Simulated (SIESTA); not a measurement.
A run of SIESTA 5.4.2 is set up as follows.

Contents of NbRh2.fdf:

```
SystemName                      NbRh2
SystemLabel                     NbRh2
NumberOfSpecies                 2
NumberOfAtoms                   6
%block ChemicalSpeciesLabel
  1  45 Rh
  2  41 Nb
%endblock ChemicalSpeciesLabel

LatticeConstant                 1.0 Ang
%block LatticeVectors
     4.8289350000     0.0000000000     0.0000000000
     0.0000000000     2.8533400000     0.0000000000
    -1.7891410000     0.0000000000     6.7547910000
%endblock LatticeVectors
AtomicCoordinatesFormat         Fractional
%block AtomicCoordinatesAndAtomicSpecies
     0.7253360000     0.5000000000     0.6641820000  1  Rh
     0.0145730000     0.0000000000     0.0062700000  1  Rh
     0.2124290000     0.0000000000     0.6674400000  1  Rh
     0.7602800000     0.0000000000     0.3302610000  1  Rh
     0.5182930000     0.5000000000     0.9854810000  2  Nb
     0.2690890000     0.5000000000     0.3463660000  2  Nb
%endblock AtomicCoordinatesAndAtomicSpecies

%block kgrid.MonkhorstPack
    6   0   0  0.0
    0   9   0  0.0
    0   0   4  0.0
%endblock kgrid.MonkhorstPack
XC.Functional                   GGA
XC.Authors                      PBEsol
PAO.BasisSize                   DZP
PAO.EnergyShift                 0.003 Ry
Mesh.Cutoff                     800 Ry
OccupationFunction              FD
ElectronicTemperature           0.05 eV
MaxSCFIterations                120
SCF.MustConverge                false
SCF.Mixer.Method                Pulay
SCF.Mixer.Weight                0.25
SCF.Mixer.History               8
SCF.DM.Tolerance                5.0e-05
SCF.H.Tolerance                 1.0e-03 eV
WriteForces                     true
Charge.Mulliken                 end
Charge.Hirshfeld                end
Charge.Voronoi                  end
SaveRho                         true
SaveElectrostaticPotential      true
%block PAO.Basis
  Rh 5
  n=4 0 2
    2.902 0.000
  n=5 0 2
    8.361 0.000
  n=4 1 2
    3.313 0.000
  n=5 1 1
    8.361
  n=4 2 2
    5.613 0.000
  Nb 5
  n=4 0 2
    3.366 0.000
  n=5 0 2
    9.113 0.000
  n=4 1 2
    3.905 0.000
  n=5 1 1
    9.113
  n=4 2 2
    7.312 0.000
%endblock PAO.Basis
```

Potentials or basis: PseudoDojo 0.4 standard (PBEsol files), DZP (energy shift 0.003 Ry; two zetas on semicore shells).

The run is started by

```bash
$ siesta < NbRh2.fdf > NbRh2.out 2>&1
```

(1) What does it give for the band gap on the k mesh?

(2) Estimate the largest force.

(3) Estimate the Hirshfeld charges.

## Answers

(1) none (metal or under the smearing width).

(2) 0.090 eV/Å.

(3) Rh -0.01, -0.07, -0.05, -0.06; Nb +0.10 e.

Caveat: the basis of atomic orbitals isn't converged, which shifts pressures, moduli and gaps.

Cost: the PBEsol single point behind this (6 atoms in its input) needed 8.7 min (wall time) on one thread of Intel Xeon Platinum 8488C (Sapphire Rapids). The host was shared, so the time is rough.
